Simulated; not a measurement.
Crystal: BiO.

```xyz
2
Lattice="1.9999 1.1546 3.1223 -1.9999 1.1546 3.1223 0.0000 -2.3093 3.1223" Properties=species:S:1:pos:R:3 pbc="T T T"
Bi    0.0000    0.0000    0.0681
O     0.0000    0.0000    2.5078
```

The cell comes from a database or a generator and needn't be the stable form of this composition.

Base run:

- Program: an electronic-structure code
- Functional: PBEsol
- Potentials or basis: all-electron LAPW, scalar-relativistic
- Cutoff: 295 eV (chosen from the basis error)
- Basis error allowed: 0.001 eV/atom
- k mesh: 8 × 8 × 8
- Occupations: fermi-dirac, width 0.05 eV
- Spin: no spin polarisation

Its results: band gap on the k mesh none (metal or under the smearing width); pressure -2.9 GPa; largest force 0.035 eV/Å.

Task: The run is repeated on the same cell with these changes: functional from PBEsol to LDA. What comes out?

Result: Band gap on the k mesh none (metal or under the smearing width); pressure -5.0 GPa; largest force 0.044 eV/Å.

LDA binds more tightly than PBEsol, so the same cell stands under less pressure.

Caveats: spin-orbit coupling is left out, which moves the levels of the heavy elements; an odd number of electrons without spin polarisation forces a metal; a magnetic or distorted state may lie lower.

Wall-clock times with 2 atoms in the input: PBEsol band structure, 2.8 min; LDA band structure, 3 min. They ran on one thread of Intel Xeon at 2.5 GHz (Skylake/Cascade Lake). This isn't a like-for-like benchmark. The hosts were shared, so the times are rough. The program was a development build.
